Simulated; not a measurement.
Ag: the effect of functional

Crystal: Ag.

```xyz
3
Lattice="1.4730 0.8505 7.2046 -1.4730 0.8505 7.2046 0.0000 -1.7009 7.2046" Properties=species:S:1:pos:R:3 pbc="T T T"
Ag    0.0000    0.0000    4.8044
Ag    0.0000    0.0000   16.8096
Ag    0.0000    0.0000    0.0000
```

This isn't the form of Ag at room conditions, which is fcc.

Alike in all runs:

- Program: an electronic-structure code
- Task: band structure
- Potentials or basis: all-electron LAPW, scalar-relativistic
- Cutoff: 214 eV
- Basis error allowed: 0.002 eV/atom
- k mesh: 10 × 10 × 10
- Occupations: fermi-dirac, width 0.05 eV
- Spin: no spin polarisation

One run gave: pressure -11.5 GPa. Which functional did it use?
A. PBEsol
B. r2SCAN
C. LDA

C.

```tsv
functional	pressure (GPa)
PBEsol	-7.2
LDA	-11.5
r2SCAN	-3.6
```

Not every run made on this cell is shown here.

Time and hardware: 3 timed runs behind this (inputs of 3 atoms) took 27 to 33 s of wall time each, on 2 threads of Arm Neoverse V1. The hosts were shared with other jobs. The program was a development build.
